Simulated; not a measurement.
AgNbO3 (P4/mbm) from a database of computed structures, relaxed with r2SCAN. Space group P4/mbm (No. 127), tetragonal; conventional cell a = 5.535 Å, c = 3.967 Å, 12.15 Å³ an atom. Nb has 6 O at 1.98–1.99 Å; Ag has 4 O at 2.53 Å; O has 2 Nb at 1.98 Å; O has 2 Nb at 1.99 Å and 2 Ag at 2.53 Å.

```xyz
10
Lattice="5.5351 0.0000 0.0000 0.0000 5.5351 0.0000 0.0000 0.0000 3.9667" Properties=species:S:1:pos:R:3 pbc="T T T"
Nb    2.7676    2.7676    0.0000
Nb    0.0000    0.0000    0.0000
Ag    2.7676    0.0000    1.9833
Ag    0.0000    2.7676    1.9833
O     2.7676    2.7676    1.9833
O     0.0000    0.0000    1.9833
O     4.4218    3.8809    0.0000
O     1.1134    1.6542    0.0000
O     3.8809    1.1134    0.0000
O     1.6542    4.4218    0.0000
```

4 runs of the program on this cell differ in the functional (and in the settings that go with it). Levels are in eV from each run's valence top; v1 is the last filled band, c1 the first empty one.

Run A, mean stress -1.9 GPa (compression positive):

| point | v5 | v3 | v1 | c1 | c2 | c3 |
| --- | --- | --- | --- | --- | --- | --- |
| Γ | -1.50 | -0.59 | -0.48 | 2.51 | 2.51 | 2.63 |
| X | -1.13 | -0.60 | -0.52 | 3.74 | 3.74 | 3.85 |
| M | -0.44 | -0.39 | 0.00 | 2.35 | 2.35 | 4.68 |
| Z | -0.81 | -0.75 | -0.39 | 2.53 | 5.13 | 5.13 |

Run B, mean stress +4.8 GPa (compression positive):

| point | v5 | v3 | v1 | c1 | c2 | c3 |
| --- | --- | --- | --- | --- | --- | --- |
| Γ | -1.50 | -0.53 | -0.51 | 1.25 | 1.25 | 1.35 |
| X | -1.08 | -0.55 | -0.48 | 2.36 | 2.36 | 2.49 |
| M | -0.39 | -0.35 | 0.00 | 1.06 | 1.06 | 3.20 |
| Z | -0.83 | -0.79 | -0.36 | 1.22 | 3.60 | 3.60 |

Run C, mean stress -2.0 GPa (compression positive):

| point | v5 | v3 | v1 | c1 | c2 | c3 |
| --- | --- | --- | --- | --- | --- | --- |
| Γ | -1.50 | -0.61 | -0.50 | 3.24 | 3.24 | 3.36 |
| X | -1.15 | -0.62 | -0.54 | 4.49 | 4.49 | 4.60 |
| M | -0.45 | -0.40 | 0.00 | 3.07 | 3.07 | 5.43 |
| Z | -0.83 | -0.77 | -0.39 | 3.25 | 5.90 | 5.90 |

Run D, mean stress +1.5 GPa (compression positive):

| point | v5 | v3 | v1 | c1 | c2 | c3 |
| --- | --- | --- | --- | --- | --- | --- |
| Γ | -1.51 | -0.56 | -0.52 | 2.15 | 2.15 | 2.26 |
| X | -1.12 | -0.59 | -0.51 | 3.34 | 3.34 | 3.46 |
| M | -0.42 | -0.38 | 0.00 | 1.97 | 1.97 | 4.23 |
| Z | -0.81 | -0.80 | -0.38 | 2.15 | 4.67 | 4.67 |

Question: Match the runs to PBE, HSE06, DDH-PBE0, PBE0.

Answer: A is HSE06, B is PBE, C is PBE0, D is DDH-PBE0. In order of the gap: PBE 1.06, DDH-PBE0 1.97, HSE06 2.35, PBE0 3.07 eV.

The values are computed, spin-unpolarised, and not measurements.

Spin-orbit coupling is left out.

The stress of a hybrid is loosely converged in these runs.

The meshes of the hybrids are coarse, so their gaps aren't converged to the digits shown.

Time and hardware: 7 timed runs behind this (inputs of 10 atoms) took 8.1 s to 2.5 min of wall time each (median 63 s), on 4 threads of Intel Xeon Platinum 8259CL (Skylake/Cascade Lake). Among them: PBE band structure, 8.1 s; PBE relaxation, 22 s; r2SCAN relaxation, 28 s; HSE06 single point, 2 min; PBE0 single point, 2 min. Launch command: `dft run input.yaml --threads 4 --pin off --max-ram 7372MiB --backend cpu --events-out ev --progress --plain --runs-dir out`. The times give a sense of scale, and aren't a controlled comparison. The hosts were shared, so the times are rough. The program was a development build.
